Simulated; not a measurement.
Runs of the program on SrAsPt. It takes space group P6_3/mmc (No. 194, hexagonal). The conventional cell has a = 4.258 Å, b = 4.258 Å, c = 9.063 Å, α = 90.00°, β = 90.00°, γ = 120.00°. Pt (site symmetry -6m2) has 3 As at 2.46 Å as nearest neighbours. Sr (site symmetry -3m) is surrounded by 6 Pt at 3.34 Å and 6 As at 3.34 Å. As (site symmetry -6m2) is surrounded by 3 Pt at 2.46 Å. The cell is a database's computed one.

```csv
level,gap on the mesh (eV),pressure (GPa),relaxed volume (Å³/atom)
r2SCAN+rVV10,none,0.0,23.35
r2SCAN+D3(BJ),none,0.0,(a)
r2SCAN+D4,none,0.0,(b)
r2SCAN+D3(BJ)-ATM,none,0.0,23.38
r2SCAN,none,0.0,23.69
```

Alike in all rows: task relaxation of cell and atoms; potentials or basis built-in PAW; no spin polarisation; cell relaxed; k mesh 7 × 7 × 3; cutoff (eV) 500; smearing fermi-dirac 0.05 eV.

Question: Estimate the missing entries.

Answer: (a) 23.24; (b) 23.44.

Caveats: the plane-wave basis is chosen anew once the cell has moved, so the energies of steps on either side of that aren't comparable; the PAW data sets come from PBE, with cores solved anew for the run's functional, which leaves a small shift of forces and pressure; pairwise dispersion overbinds metals, which lowers pressure and volume (some runs); the dispersion damping was fitted for another functional or another form of the correction (some runs).

A k mesh can miss the band edges, and the runs leave out spin-orbit coupling on As, Pt, Sr.

A gap of «none» marks a metal or a gap under the smearing width.

Timing: 5 timed runs behind this (inputs of 6 atoms) took 35 to 56 s of wall time each (median 44 s), on 2 threads of Arm Neoverse V1. For example: r2SCAN cell relaxation, 35 s; r2SCAN+D4 cell relaxation, 44 s; r2SCAN+D3(BJ) cell relaxation, 46 s. Each time covers all that its run computed. The hosts were shared with other jobs. The program was a development build.
